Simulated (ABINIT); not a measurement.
A run of ABINIT 10.8.3 (patched build) is set up as follows.

File run.abi:

```
# Datasets
ndtset 3

# Pseudopotentials
pp_dirpath "./"
pseudos "Fe.upf, O.upf"

# Structure
acell 3*1.0 Angstrom
rprim
     1.4958539147     0.8636316603     4.9211385085
    -1.4958539147     0.8636316603     4.9211385085
     0.0000000000    -1.7272633207     4.9211385085
ntypat 2
znucl 26 8
natom 3
typat 1 2 2
xred
            1/2            1/2            1/2
   0.2320840000   0.2320840000   0.2320840000
   0.7679160000   0.7679160000   0.7679160000

# Plane-wave basis
ecut 41.0

# k points
ngkpt 12 12 12
nshiftk 1
shiftk 0.0 0.0 0.0
istwfk *1

# Exchange and correlation
ixc -116133

# Bands and occupations
occopt 3
tsmear 0.00183747

# Spin
nsppol 2
spinat
     0.0000000000     0.0000000000     3.0000000000
     0.0000000000     0.0000000000     0.0000000000
     0.0000000000     0.0000000000     0.0000000000

# SCF cycle
nstep 80

# Output
iomode 3
prteig 0
prtebands 0

# Dataset 1: ground state
nband1 19
tolvrs1 1.0e-12
prtden1 1
prtwf1 0
kptopt1 1

# Dataset 2: empty bands at fixed density
iscf2 -3
getden2 1
nband2 26
nbdbuf2 4
tolwfr2 1.0e-12
nstep2 120
prtden2 0
kptopt2 1

# Dataset 3: wave functions and velocity matrix elements in the full zone
optdriver3 8
wfk_task3 "wfk_optics_fullbz"
getwfk3 2
nband3 22
kptopt3 1
prtevk3 1
inclvkb3 2
```

File optic.abi:

```
&FILES
 ddkfile_1 = 'runo_DS3_1_EVK.nc',
 ddkfile_2 = 'runo_DS3_2_EVK.nc',
 ddkfile_3 = 'runo_DS3_3_EVK.nc',
 wfkfile = 'runo_DS3_WFK.nc'
/
&PARAMETERS
 broadening = 0.001837,
 domega = 0.002,
 maxomega = 0.8,
 scissor = 0.000000,
 tolerance = 0.002
/
&COMPUTATIONS
 num_lin_comp = 2,
 lin_comp = 11,33,
 num_nonlin_comp = 0
/
```

Potentials or basis: PseudoDojo NC SR PBEsol v0.4.1 standard.

Command:

```console
$ mpirun --bind-to none -np 4 abinit run.abi > log 2>&1
$ optic optic.abi > optic.log 2>&1
```

**Question.** Predict the band gap on the k mesh.

**Answer.** None (metal or under the smearing width).

**Question.** Estimate the pressure.

**Answer.** -25.6 GPa.

**Question.** Estimate the net moment.

**Answer.** 2.00 μB per cell.

**Question.** What does it give for the largest force?

**Answer.** 1.632 eV/Å.

Dielectric function (mean over the directions given):
```
energy (eV)  real part  imaginary part
       0.33      -3.88           23.77
       0.98       7.68            1.90
       1.63      14.55            5.38
       2.29       5.64           15.76
       2.94       3.44            8.87
       3.70       0.48            8.73
       4.35       1.76            6.43
       5.01      -3.13            6.77
       5.66      -3.24            3.30
       6.31      -0.47            3.02
       7.08      -1.97            1.74
       7.73      -0.46            0.61
       8.38       0.00            0.70
       9.03       0.54            0.71
       9.69       0.77            0.63
      10.45       0.96            0.75
      11.10       1.15            0.63
      11.76       1.34            0.88
      12.41       1.51            0.72
      13.06       1.66            1.20
      13.82       1.59            1.32
      14.48       1.42            1.69
      15.13       1.21            1.72
      15.78       1.25            1.82
      16.44       0.86            1.52
      17.20       1.21            1.65
      17.85       0.65            2.06
      18.50       0.02            1.91
      19.16      -0.17            1.28
      19.92      -0.02            1.15
```

Caveat: the intraband (Drude) term is left out; spectra need much finer meshes, so this one isn't converged; independent-particle spectra lack excitons; so large a pressure means that the cell lies far from this level's equilibrium, or that cutoff or potentials fall short; a cell with one magnetic atom can't hold antiferromagnetic order, which such compounds often take; semilocal functionals often make such compounds metallic where correlation or magnetic order opens a gap, which also shifts bond lengths; forces of over 1 eV/Å show positions far from the minimum, so gaps and moduli don't describe the material at rest. With open d or f shells a metallic result of PBEsol can be an artefact of self-interaction; +U or a hybrid may open a gap.

The ABINIT run behind this (3 atoms in its input) took 13 min of wall time on 4 MPI ranks of Intel Xeon 6975P-C (Granite Rapids). The host was shared with other jobs, which can slow a run.
